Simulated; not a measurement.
Al2Cu (Khatyrkite): the effect of functional

Crystal: Al2Cu (Khatyrkite).

```
Cu Al
1.0
    -3.03350    3.03350    2.43850
     3.03350   -3.03350    2.43850
     3.03350    3.03350   -2.43850
Cu Al
2 4
Direct
  0.25000 0.25000 0.00000
  0.75000 0.75000 0.00000
  0.34190 0.15810 0.50000
  0.84190 0.34190 0.18380
  0.65810 0.84190 0.50000
  0.15810 0.65810 0.81620
```

Alike in all runs:

- Program: an electronic-structure code
- Task: band structure
- Potentials or basis: all-electron LAPW, scalar-relativistic
- Cutoff: 305 eV (chosen from the basis error)
- Basis error allowed: 0.002 eV/atom
- k mesh: 7 × 7 × 7
- Occupations: fermi-dirac, width 0.05 eV
- Spin: no spin polarisation

```csv
functional,pressure (GPa),largest force (eV/Å)
PBEsol,-3.5,0.07
LDA,-6.4,0.10
r2SCAN,?,?
```

What does the run with functional r2SCAN give?

Pressure -3.9 GPa; largest force 0.09 eV/Å.

Runs at the PBE level aren't shown here.

Timing: 3 timed runs behind this (inputs of 6 atoms) took 24 to 26 s of wall time each, on 4 threads of Arm Neoverse V1. The hosts were shared, and the program was a development build.
